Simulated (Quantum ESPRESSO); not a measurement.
Runs of Quantum ESPRESSO 7.5 on NbTe2. It takes space group P-3m1 (No. 164, trigonal). Conventional cell: a = 3.720 Å, b = 3.720 Å, c = 7.148 Å, α = 90.00°, β = 90.00°, γ = 120.00°. Around Te (site symmetry 3m) lie 3 Nb at 2.81 Å. Nb (site symmetry -3m) has 6 Te at 2.81 Å as nearest neighbours. Measurements of this composition are mostly on another form, of space group No. 12.

| level | ASE optimiser | rVV10 parameter b | dispersion computed by | gap on the mesh (eV) | pressure (GPa) | relaxed volume (Å³/atom) | largest force (eV/Å) |
| --- | --- | --- | --- | --- | --- | --- | --- |
| PBEsol+D3 | BFGS | - | - | none | 0.0 | 24.62 | - |
| PBEsol | BFGS | - | - | none | 0.0 | (b) | - |
| PBEsol+rVV10 | LBFGS | 6.3 | - | none | 0.0 | (a) | 0.01 |
| PBEsol+D4 | LBFGS | - | dftd4 4.3.1 through ASE | none | 0.0 | 24.59 | - |
| PBEsol+D3(BJ) | LBFGS | - | - | none | 0.0 | 23.94 | 0.01 |

Alike in all rows: task relaxation of cell and atoms; potentials or basis GBRV 1.5 PBEsol; no spin polarisation; cell relaxed; k mesh 8 × 8 × 4; cutoff (eV) 612; smearing fermi-dirac 0.05 eV.

Q: Estimate the missing entries.

A: (a) 24.20; (b) 25.59.

Caveats: the volume moved by over 15 % at a fixed basis, so the end points are rough (some runs); this functional lacks dispersion, which binds the layers, so the pressure and a relaxed spacing across them are unreliable (some runs); rVV10's parameter b was fitted to another functional (some runs).

A k mesh can miss the band edges, and the runs leave out spin-orbit coupling on Nb, Te.

A gap of «none» marks a metal or a gap under the smearing width.

Run times: 5 timed runs behind this (inputs of 3 atoms) took 3.5 to 4.2 min of wall time each (median 3.8 min), on 2 MPI ranks of Arm Neoverse V2. For example: PBEsol+D3(BJ) cell relaxation, 3.5 min; PBEsol+D4 cell relaxation, 3.5 min; PBEsol cell relaxation, 3.8 min; PBEsol+D3 cell relaxation, 3.8 min. The times give a sense of scale, and aren't a controlled comparison. The hosts were shared with other jobs.
